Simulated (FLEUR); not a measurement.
TiPd:

```
Pd Ti
1.0
     3.18000    0.00000    0.00000
     0.00000    3.18000    0.00000
     0.00000    0.00000    3.18000
Pd Ti
1 1
Direct
  0.00000 0.00000 0.00000
  0.50000 0.50000 0.50000
```

| Item | Value |
| --- | --- |
| Program | FLEUR MaX-R8.1 (later development tree) |
| Task | single point |
| Functional | PBE |
| Potentials or basis | all-electron |
| Basis | FLAPW |
| Kmax | 4.56 1/bohr |
| k mesh | 8 × 8 × 8 |
| Occupations | fermi-dirac, width 0.05 eV |
| Spin | no spin polarisation |
| Gmax | 14.1 1/bohr |
| Muffin-tin radii | Pd 2.53, Ti 2.15 bohr |
| lmax | Pd 10, Ti 9 |
| lnonsphr | Pd 10, Ti 9 |
| Local orbitals a species | Pd 5, Ti 5 |
| Max iterations | 60 |
| Mixing factor | 0.05 |
| Mixer | Anderson |
| Mixer history | 15 |

On this cell: largest force zero by symmetry; band gap on the k mesh none (metal or under the smearing width).

The same run follows on a disturbed copy (atoms moved at random, drawn with an rms of 0.05 Å):

```
CELL_PARAMETERS angstrom
3.18000 0.00000 0.00000
0.00000 3.18000 0.00000
0.00000 0.00000 3.18000
ATOMIC_POSITIONS crystal
Pd 0.98753 0.00347 0.00229
Ti 0.51128 0.49984 0.50092
```

Q: What changes?

A: The energy (extrapolated to zero smearing) moves by +4.6 meV/atom; largest force 0.239 eV/Å; band gap on the k mesh none (metal or under the smearing width).

Forces in eV/Å, atoms in the order of the input:
```
Pd   0.236 -0.036 -0.014
Ti  -0.236  0.036  0.014
```

Of two timed runs behind this (PBE single point; inputs of 2 atoms), the shorter needed 61 s of wall time and the longer 18 min, on one thread of AMD EPYC 9R14 (Zen 4). Launch command: `inpgen -f crystal.txt -profile fastHighL; fleur_MPI`. The hosts were shared with other jobs, which can slow a run.
